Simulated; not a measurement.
# Two states of GdCo5

```
Co Gd
1.0
     9.80849    0.00000    0.00000
    -2.45212    4.24720    0.00000
     0.00000    0.00000    3.94416
Co Gd
10 2
Direct
  0.25000 0.00000 0.50000
  0.75000 0.00000 0.50000
  0.25000 0.50000 0.50000
  0.75000 0.50000 0.50000
  0.00000 0.50000 0.50000
  0.50000 0.50000 0.50000
  0.16665 0.66670 0.00000
  0.66665 0.66670 0.00000
  0.33330 0.33330 0.00000
  0.83330 0.33330 0.00000
  0.00000 0.00000 0.00000
  0.50000 0.00000 0.00000
```

Method: PBE; PAW, plane waves to 420 eV, 2×4×5 Γ-centred mesh, gaussian occupations (width 0.0419 eV), atoms fixed.

State A: Co1 down, Co2 down, Co3 down, Co4 down, Co5 down, Co6 down, Co7 down, Co8 down, Co9 down, Co10 down, Gd11 up, Gd12 up (collinear spin). State B: Co1 up, Co2 up, Co3 up, Co4 up, Co5 up, Co6 up, Co7 up, Co8 up, Co9 up, Co10 up, Gd11 up, Gd12 up (collinear spin).

Question: Compare the two self-consistent states.

Answer: State A is lower by 31.3 meV an atom at zero smearing.

```json
{"state": "A", "free energy (meV/atom)": "0.0", "largest moment in a small sphere (μB)": "7.12", "net moment (μB/cell)": "0.29", "gap on mesh (eV)": "metal", "pressure (GPa)": "2.5", "largest force (eV/Å)": "0.00"}
{"state": "B", "free energy (meV/atom)": "30.9", "largest moment in a small sphere (μB)": "6.75", "net moment (μB/cell)": "28.28", "gap on mesh (eV)": "metal", "pressure (GPa)": "2.6", "largest force (eV/Å)": "0.00"}
```

Origin: a database entry at a rescaled volume. Caveats: the k mesh is coarse if the cell is a metal; f shells without a U or exact exchange are poorly placed.

Time and hardware: of two timed runs behind this (inputs of 12 atoms), the shorter took 3 min of wall time and the longer 5.3 min, on 2 threads (processor not recorded). The program was a development build.
